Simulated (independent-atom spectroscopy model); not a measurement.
Calculated core-loss signals from Born partial cross sections, each subshell integrated from its own tabulated edge; fine structure, white lines and giant resonances are missing. Listed are K, p, d and f edges from 35 to 3200 eV; where a pair is split by more than 0.35 of the window only the lower edge is given, and overlap of windows is ignored. Conditions: 300 keV beam, collection semi-angle 20 mrad, window 50 eV.

Task: Every element of the compound shows at least one peak. Which elements are present, and in what ratio?

```csv
edge (eV),relative intensity
72,100.0
402,2.2
454,10.9
1559,0.10
```

In this model the signal per atom, relative to the largest, is 1.00 for the peak at 72, 0.0219 for the peak at 402, 0.0546 for the peak at 454.

Result: Ti₂AlN. Assignments: 72 Al L2,3, 402 N K, 454 Ti L2,3, 1559 Al K. Intensity over signal per atom gives Al 100.0/1.00 ≈ 100, N 2.2/0.0219 ≈ 100, Ti 10.9/0.0546 ≈ 200, in the ratio 1 : 1 : 2.
